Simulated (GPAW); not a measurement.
Runs of GPAW 26.7.0 on TbO2. The structure is cubic, space group Fm-3m (No. 225). Conventional cell: a = 5.220 Å, b = 5.220 Å, c = 5.220 Å, α = 90.00°, β = 90.00°, γ = 90.00°. Tb (site symmetry m-3m) has 8 O at 2.26 Å as nearest neighbours. Around O (site symmetry -43m) lie 4 Tb at 2.26 Å. 

```tsv
task	level	potentials or basis	U	k mesh	data set	band path	band points	gap on the mesh (eV)	pressure (GPa)	moment (μB)	V0 of scaled cells (Å³/atom)	B0 (GPa)
equation of state	LDA	the program's PAW data sets (release 1.2.1) made for this functional, pw	-	6 × 6 × 6	-	-	-	-	-	-	11.92	199
equation of state	LDA	JTH PAW 2.0, LDA, pw	-	6 × 6 × 6	O jth, Tb jth	-	-	-	-	-	12.09	(d)
band structure	LDA	the program's PAW data sets (release 1.2.1) made for this functional, pw	-	7 × 7 × 7	-	GXWKGLUWLK,UX	60	0.20	(b)	6.97	-	-
band structure	r2SCAN+U	GPAW PAW data sets (gpaw-data 1.2.1), pw	Tb f U = 4 eV	6 × 6 × 6	-	GXWKGLUWLK,UX	60	(a)	5.4	7.00	-	-
band structure	r2SCAN+U	GPAW PAW data sets (gpaw-data 1.2.1), pw	Tb f U = 7 eV	6 × 6 × 6	-	GXWKGLUWLK,UX	100	(c)	3.9	7.00	-	-
```

Alike in all rows: spin collinear, ferromagnetic start; cell as given; cutoff (eV) 800; smearing fermi-dirac 0.05 eV.

Q: Estimate the missing entries.

A: (a) 0.87; (b) 0.9; (c) 0.90; (d) 202.

Caveats: one-centre terms of the f shell are cut off; the magnetic or orbital state may not be the lowest; spin-orbit coupling is left out, which moves the levels of the heavy elements; without U or exact exchange the f levels are misplaced, which can close gaps and shift moments and volumes (some runs); the PAW data sets were made with another functional, which shifts forces and pressure a little (some runs); the program truncates these outside data sets (some runs).

A k mesh can miss the band edges, and the runs leave out spin-orbit coupling on Tb.

Not every run made on this cell is shown here.

Wall-clock times with 3 atoms in the input: LDA band structure, 60 s; r2SCAN+U band structure (2 runs), 3.2 to 6.1 min each; LDA equation of state (2 runs), 3.6 to 7.9 min each. They ran on one thread of various AMD EPYC, Arm Neoverse and Intel Xeon processors. The times give a sense of scale, and aren't a controlled comparison. The hosts were shared with other jobs, which can slow a run.
